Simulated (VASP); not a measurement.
# In2Se3 (P-1) in VASP: further runs

Runs on In2Se3. Level: PBEsol. Tasks: dielectric tensor, optical spectrum.

All numbers are computed with VASP 6.6.1; they aren't measurements. Logs are shortened: lines on timing, memory, paths and dates and some standing lists are left out, and cuts for length are marked.

**1. The crystal as given**

The typed cell holds 5 atoms: a = 3.975 Å, b = 3.976 Å, c = 9.864 Å, α = 89.81°, β = 89.90°, γ = 60.03°.

The cell comes from a database or a generator and needn't be the stable form of this composition.

**2. Dielectric tensor, PBEsol**

Contents of INCAR:

```
PREC = Accurate ; ENCUT = 520
EDIFF = 1E-8 ; ISMEAR = 0
SIGMA = 0.02 ; LREAL = False
LASPH = True ; NELM = 60
ALGO = Normal ; ISIF = 2
LWAVE = False ; LCHARG = False
GGA = PS ; LEPSILON = True
```

Contents of KPOINTS:

```
regular mesh
0
Gamma
  6 6 3
```

Contents of POSCAR:

```
In2Se3
1.0
    3.9754087609      0.0000000000      0.0000000000
    1.9860987340      3.4440312671      0.0000000000
    0.0164400351      0.0283337680      9.8640783640
In Se
2 3
Direct
    0.6668480600      0.6658312300      0.1896293000
    0.3331519400      0.3341687700      0.8103707000
    0.6665612000      0.6688156900      0.6763452800
    0.3334388000      0.3311843100      0.3236547200
    0.0000000000      0.0000000000      0.0000000000
```

Potentials or basis: VASP PAW PBE potentials, release 64 (In_d, Se).

Command:

```bash
$ cat potpaw_PBE.64/In_d/POTCAR potpaw_PBE.64/Se/POTCAR > POTCAR
$ mpirun -np 1 vasp_std > vasp.out
```

OUTCAR:

```text
PREC = Accurate
   ENCUT = 520
   EDIFF = 1E-8
   ISMEAR = 0
   LREAL = False
   LASPH = True
   NELM = 60
   ISIF = 2
   GGA = PS
   LEPSILON = True

 ion  position               nearest neighbor table
   1  0.667  0.666  0.190-   4 2.65   4 2.65   4 2.65   5 2.96   5 2.96   5 2.96
   2  0.333  0.334  0.810-   3 2.65   3 2.65   3 2.65   5 2.96   5 2.96   5 2.96
   3  0.667  0.669  0.676-   2 2.65   2 2.65   2 2.65
   4  0.333  0.331  0.324-   1 2.65   1 2.65   1 2.65
   5  0.000  0.000  0.000-   1 2.96   2 2.96   1 2.96   2 2.96   2 2.96   1 2.96

  LATTYP: Found a triclinic cell.
 ALAT       =     6.8848328215
 B/A-ratio  =     0.5774154382
 C/A-ratio  =     1.7498277716
 COS(alpha) =     0.0010980696
 COS(beta)  =     0.2881378572
 COS(gamma) =     0.8658899423

  Lattice vectors:

 A1 = (  -5.9615074949,  -3.4440312671,   0.0000000000)
 A2 = (  -3.9754087609,   0.0000000000,   0.0000000000)
 A3 = (  -0.0132287422,  -6.9163963022,  -9.8640783640)

Analysis of symmetry for initial positions (statically):
=====================================================================
 Subroutine PRICEL returns:
 Original cell was already a primitive cell.

 Routine SETGRP: Setting up the symmetry group for a
 triclinic supercell.

 Subroutine GETGRP returns: Found  2 space group operations
 (whereof  2 operations were pure point group operations)
 out of a pool of  2 trial point group operations.

The static configuration has the point symmetry S_2 .

Analysis of symmetry for dynamics (positions and initial velocities):
=====================================================================
 Subroutine PRICEL returns:
 Original cell was already a primitive cell.

 Routine SETGRP: Setting up the symmetry group for a
 triclinic supercell.

 Subroutine GETGRP returns: Found  2 space group operations
 (whereof  2 operations were pure point group operations)
 out of a pool of  2 trial point group operations.

The dynamic configuration has the point symmetry S_2 .

 Subroutine INISYM returns: Found  2 space group operations
 (whereof  2 operations are pure point group operations),
 and found     1 'primitive' translations

----------------------------------------------------------------------------------------

                                     Primitive cell

  volume of cell :     135.0534

  direct lattice vectors                    reciprocal lattice vectors
[... 867 lines left out ...]

  FREE ENERGIE OF THE ION-ELECTRON SYSTEM (eV)
  ---------------------------------------------------
  free  energy   TOTEN  =       -19.8564772146 eV

  energy  without entropy=      -19.8564772094  energy(sigma->0) =      -19.85647721

 HEAD OF MICROSCOPIC STATIC DIELECTRIC TENSOR (INDEPENDENT PARTICLE, excluding Hartree and local field effects)
 ------------------------------------------------------
          19.752598     0.007565    -0.012515
           0.007579    19.756648    -0.026802
          -0.012491    -0.026799    11.856222
 ------------------------------------------------------

 Free energy of the ion-electron system (eV)
  ---------------------------------------------------
  ---------------------------------------------------
  free energy    TOTEN  =        -7.02987714 eV

  energy without entropy =       -7.02987714

------------------------ aborting loop because EDIFF is reached ----------------------------------------

--------------------------------------- Ionic step        2  -------------------------------------------

------------------------ aborting loop because EDIFF is reached ----------------------------------------

--------------------------------------- Ionic step        3  -------------------------------------------

 Free energy of the ion-electron system (eV)
  ---------------------------------------------------
  ---------------------------------------------------
  free energy    TOTEN  =        -2.67591733 eV

  energy without entropy =       -2.67591733

------------------------ aborting loop because EDIFF is reached ----------------------------------------

 PIEZOELECTRIC TENSOR FIELD DIRECTION 3  (e Angst)
 -----------------------------------------------------------------------------
    -0.00675 -0.00276 -0.01793           ( -0.00002  0.00001  0.00002)
    -0.00277  0.00665 -0.04056           (  0.00001 -0.00002  0.00002)
    -0.01793 -0.04055 -0.00192           (  0.00002  0.00002 -0.00001)

 PIEZOELECTRIC TENSOR FIELD DIRECTION 3  (C/m^2)
 -----------------------------------------------------------------------------
    -0.00080 -0.00033 -0.00213
    -0.00033  0.00079 -0.00481
    -0.00213 -0.00481 -0.00023

 MACROSCOPIC STATIC DIELECTRIC TENSOR (including local field effects in DFT)
 ------------------------------------------------------
          19.042032     0.007018    -0.012795
           0.007030    19.047903    -0.028439
          -0.012782    -0.028432     7.628655
 ------------------------------------------------------

 PIEZOELECTRIC TENSOR (including local field effects)  for field in x, y, z        (e  Angst)
          XX          YY          ZZ          XY          YZ          ZX
  --------------------------------------------------------------------------------
  x     0.00000     0.00000     0.00000     0.00000     0.00000     0.00000
  y     0.00000     0.00000     0.00000     0.00000     0.00000     0.00000
  z     0.00000     0.00000     0.00000     0.00000     0.00000     0.00000

 PIEZOELECTRIC TENSOR (including local field effects)  for field in x, y, z        (C/m^2)
          XX          YY          ZZ          XY          YZ          ZX
  --------------------------------------------------------------------------------
  x     0.00000     0.00000     0.00000     0.00000     0.00000     0.00000
  y     0.00000     0.00000     0.00000     0.00000     0.00000     0.00000
  z     0.00000     0.00000     0.00000     0.00000     0.00000     0.00000

 BORN EFFECTIVE CHARGES (including local field effects) (in |e|, cummulative output)
 ---------------------------------------------------------------------------------
 ion    1
    1     4.95561     0.00157    -0.00169
    2     0.00157     4.95270    -0.00257
    3    -0.00087    -0.00090     1.69263
 ion    2
    1     4.95561     0.00157    -0.00169
    2     0.00157     4.95270    -0.00257
    3    -0.00087    -0.00090     1.69263
 ion    3
    1    -1.95543     0.00239    -0.00062
    2     0.00241    -1.96021    -0.00057
    3    -0.00103    -0.00156    -0.83128
 ion    4
    1    -1.95543     0.00239    -0.00062
    2     0.00241    -1.96021    -0.00057
    3    -0.00103    -0.00156    -0.83128
 ion    5
    1    -6.00037    -0.00792     0.00463
    2    -0.00796    -5.98497     0.00627
    3     0.00381     0.00492    -1.72270
```

It took 22 min on 1 thread of Intel Xeon 6975P-C (Granite Rapids), shared host; peak memory 0.71 GiB.

What came out:

* Band gap on the k mesh: 0.14 eV, indirect (least direct gap 0.50 eV)
* Electronic dielectric tensor (diagonal): 19.04, 19.05, 7.63
* Born charges (mean of the diagonal): In +3.87; Se -1.58, -4.57 e

Levels at points of the mesh, in eV from the valence-band top:
```
           k point  band 20  band 21  band 22  band 23  band 24  band 25
(0.00, 0.00, 0.00)    -0.17    -0.16    -0.16     0.91     2.84     3.10
(0.50, 0.00, 0.00)    -1.31    -0.64    -0.37     0.14     2.83     3.92
(0.00, 0.50, 0.00)    -1.31    -0.64    -0.37     0.14     2.83     3.91
(0.50, 0.50, 0.00)    -1.32    -0.65    -0.37     0.14     2.83     3.91
```

Electronic dielectric tensor:
```
19.04  0.01 -0.01
 0.01 19.05 -0.03
-0.01 -0.03  7.63
```

Born effective charge tensors (e):
atom 1, In
```
4.96 0.00 0.00
0.00 4.95 0.00
0.00 0.00 1.69
```
atom 2, In
```
4.96 0.00 0.00
0.00 4.95 0.00
0.00 0.00 1.69
```
atom 3, Se
```
-1.96  0.00  0.00
 0.00 -1.96  0.00
 0.00  0.00 -0.83
```
atom 4, Se
```
-1.96  0.00  0.00
 0.00 -1.96  0.00
 0.00  0.00 -0.83
```
atom 5, Se
```
-6.00 -0.01  0.00
-0.01 -5.98  0.01
 0.00  0.00 -1.72
```

Caveat: the gap is small at this level, which inflates the dielectric constant; the PAW data sets were made with another functional, which shifts forces and pressure a little; spin-orbit coupling is left out, which moves the levels of the heavy elements; an odd mesh through Γ misses points on the zone boundary, where band edges often lie.

**3. Optical spectrum, PBEsol**

Contents of INCAR:

```
SYSTEM = In2Se3
ALGO = Normal
CSHIFT = 0.1
EDIFF = 1E-7
ENCUT = 520
GGA = PS
ISIF = 2
ISMEAR = 0
LASPH = .TRUE.
LCHARG = .FALSE.
LOPTICS = .TRUE.
LREAL = .FALSE.
LWAVE = .FALSE.
NBANDS = 46
NEDOS = 2000
NELM = 60
PREC = Accurate
SIGMA = 0.02
```

Contents of KPOINTS:

```
k-points
0
G
  8 8 3
  0 0 0
```

POSCAR is that of step 2.

Potentials or basis: VASP PAW PBE potentials, release 64 (In_d, Se).

Command:

```bash
$ cat potpaw_PBE.64/In_d/POTCAR potpaw_PBE.64/Se/POTCAR > POTCAR
$ mpirun -np 1 vasp_std > vasp.out
```

OUTCAR:

```text
SYSTEM = In2Se3
   EDIFF = 1E-7
   ENCUT = 520
   GGA = PS
   ISIF = 2
   ISMEAR = 0
   LASPH = .TRUE.
   LREAL = .FALSE.
   NELM = 60
   PREC = Accurate

 ion  position               nearest neighbor table
   1  0.667  0.666  0.190-   4 2.65   4 2.65   4 2.65   5 2.96   5 2.96   5 2.96
   2  0.333  0.334  0.810-   3 2.65   3 2.65   3 2.65   5 2.96   5 2.96   5 2.96
   3  0.667  0.669  0.676-   2 2.65   2 2.65   2 2.65
   4  0.333  0.331  0.324-   1 2.65   1 2.65   1 2.65
   5  0.000  0.000  0.000-   1 2.96   2 2.96   1 2.96   2 2.96   2 2.96   1 2.96

  LATTYP: Found a triclinic cell.
 ALAT       =     6.8848328215
 B/A-ratio  =     0.5774154382
 C/A-ratio  =     1.7498277716
 COS(alpha) =     0.0010980696
 COS(beta)  =     0.2881378572
[... 1136 lines left out ...]
     1.13116     3.92426     3.90369     3.99093     0.00266     0.01720     0.01373
     1.50821     3.08711     3.03018     1.23045     0.02040    -0.00506    -0.00670
     1.88527     4.15482     4.15504     4.22989     0.00382    -0.00402     0.00146
[... 92 lines left out ...]
    36.95120     0.00139     0.00139     0.00141     0.00000    -0.00000    -0.00000
    37.32826     0.00133     0.00133     0.00134     0.00000    -0.00000    -0.00000

  frequency dependent      REAL DIELECTRIC FUNCTION (independent particle, no local field effects) density-density
     E(ev)        X           Y           Z          XY          YZ          ZX
  --------------------------------------------------------------------------------------------------------------
     0.00000    16.07751    16.08286    11.32218     0.00435    -0.01466    -0.00863
     0.37705    18.00207    18.00800    11.65319     0.00593    -0.02454    -0.01230
     0.75411    12.93633    12.85088    12.60133     0.02319    -0.01239    -0.00941
     1.13116     9.58797     9.57742     9.92678    -0.00250    -0.00191    -0.01071
     1.50821    11.19302    11.15777    11.85447     0.01430    -0.01095    -0.00429
     1.88527    14.35516    14.38254    15.75300    -0.01133    -0.01274    -0.00062
[... 92 lines left out ...]
    36.95120     0.78554     0.78556     0.78631    -0.00001     0.00001     0.00001
    37.32826     0.79066     0.79068     0.79149    -0.00001     0.00001     0.00001

  frequency dependent IMAGINARY DIELECTRIC FUNCTION (independent particle, no local field effects) current-current
     E(ev)      X         Y         Z        XY        YZ        ZX
  --------------------------------------------------------------------------------------------------------------
     0.00000   158.86113   158.92344   109.31660     0.04204    -0.17349    -0.09526
     0.37705    11.31227    11.28121     5.84818     0.01626    -0.02132    -0.01077
     0.75411    10.03147    10.00363     4.74449     0.01362    -0.02218    -0.01056
     1.13116     5.40407     5.38181     5.52831     0.00218     0.01668     0.01166
     1.50821     4.42098     4.35966     2.66499     0.02220    -0.00650    -0.00724
     1.88527     5.56119     5.56431     5.78947     0.00260    -0.00535     0.00141
[... 92 lines left out ...]
    36.95120     0.00023     0.00023     0.00025     0.00000    -0.00000    -0.00000
    37.32826     0.00021     0.00021     0.00023     0.00000    -0.00000    -0.00000

  frequency dependent      REAL DIELECTRIC FUNCTION (independent particle, no local field effects) current-current
     E(ev)        X           Y           Z          XY          YZ          ZX
  --------------------------------------------------------------------------------------------------------------
     0.00000    15.48178    15.49001    11.21794     0.00261    -0.01679    -0.00875
     0.37705    16.58510    16.61065    11.52122    -0.00167    -0.01919    -0.00966
     0.75411    11.12082    11.03880    12.12781     0.02072    -0.00717    -0.00716
     1.13116     8.94512     8.93859     9.22669    -0.00295    -0.00519    -0.01320
     1.50821    10.80614    10.77895    11.69204     0.01144    -0.01028    -0.00340
     1.88527    13.91974    13.94707    15.29480    -0.01170    -0.01231    -0.00078
[... 92 lines left out ...]
    36.95120     0.78564     0.78567     0.78637    -0.00001     0.00001     0.00001
    37.32826     0.79076     0.79078     0.79155    -0.00001     0.00001     0.00001
```

Wall time 5.1 min (1 thread of Intel Xeon 6975P-C (Granite Rapids), shared host); peak memory 1.2 GiB.

What came out:

```
Free energy            : -19.8721 eV
Pressure               : -0.9 GPa
Largest force          : 0.119 eV/Å
Band gap on the k mesh : 0.15 eV, indirect (least direct gap 0.51 eV)
```

Forces in eV/Å, atoms in the order of the input:
```
In  -0.003 -0.003 -0.119
In   0.003  0.003  0.119
Se  -0.001 -0.002 -0.012
Se   0.001  0.002  0.012
Se   0.000  0.000  0.000
```

Dielectric function (mean over the directions given):
```tsv
energy (eV)	real part	imaginary part
0.28	15.24	0.80
0.94	11.46	4.92
1.60	12.43	2.01
2.26	14.76	9.35
2.92	9.95	11.03
3.68	7.20	11.98
4.34	0.80	11.77
5.00	0.63	7.10
5.66	-2.18	6.75
6.32	-0.61	6.46
7.07	-1.31	5.33
7.73	-1.85	3.78
8.39	-1.96	3.41
9.05	-1.87	2.81
9.71	-1.31	1.98
10.46	-1.58	1.54
11.12	-1.02	1.14
11.78	-1.01	1.05
12.44	-0.80	0.84
13.10	-0.57	0.73
13.86	-0.40	0.51
14.52	-0.29	0.55
15.18	-0.21	0.45
15.84	-0.13	0.35
16.50	0.02	0.28
17.25	0.13	0.21
17.91	0.25	0.23
18.57	0.29	0.26
19.23	0.30	0.31
19.98	0.25	0.35
```

Caveat: spectra need much finer meshes, so this one isn't converged; independent-particle spectra lack excitons; the PAW data sets were made with another functional, which shifts forces and pressure a little; spin-orbit coupling is left out, which moves the levels of the heavy elements; an odd mesh through Γ misses points on the zone boundary, where band edges often lie.
